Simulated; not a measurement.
Input of a run:

File input.yaml:

```yaml
crystal:
  lattice:
    - [3.355, 0.0, 0.0]
    - [-1.6775, 2.9055152297, 0.0]
    - [0.0, 0.0, 6.134]
  atoms:
    - { symbol: Se, position: [0.6666666667, 0.3333333333, 0.75] }
    - { symbol: Se, position: [0.3333333333, 0.6666666667, 0.25] }
    - { symbol: V, position: [0.0, 0.0, 0.0], spin: 2.0 }
hamiltonian:
  xc: pbesol
  pseudopotentials: { kind: paw }
magnetization:
  spin_polarized: true
kpoints:
  mp_grid: { grid: [9, 9, 5] }
  band_path:
    path:
      - [[0.0, 0.0, 0.0], [0.5, 0.0, 0.0], [0.3333333333, 0.3333333333, 0.0], [0.0, 0.0, 0.0], [0.0, 0.0, 0.5], [0.5, 0.0, 0.5], [0.3333333333, 0.3333333333, 0.5], [0.0, 0.0, 0.5]]
      - [[0.5, 0.0, 0.5], [0.5, 0.0, 0.0]]
      - [[0.3333333333, 0.3333333333, 0.0], [0.3333333333, 0.3333333333, 0.5]]
    npoints: 14
scf:
  occupations: { method: fermi_dirac, width: 0.05 }
  n_extra_bands: 7
output:
  forces: true
  stress: true
  eigenvalues: true
  fatbands: true
```

Potentials or basis: built-in PAW.

Command:

```bash
$ dft run input.yaml --threads 2 --pin off --max-ram 5632MiB --backend cpu --events-out ev --progress --plain --runs-dir out
```

(1) What does it give for the net moment?

(2) Predict the largest force.

Answers

(1) 0.61 μB per cell.

(2) 0.134 eV/Å.

Caveat: the PAW data sets come from PBE, with cores solved anew for the run's functional, which leaves a small shift of forces and pressure.

Run time: the PBEsol band structure behind this (3 atoms in its input) took 7.4 s of wall time on 2 threads of AMD EPYC 9R14 (Zen 4), with a peak memory of 0.51 GiB. The host was shared, so the time is rough. The program was a development build.
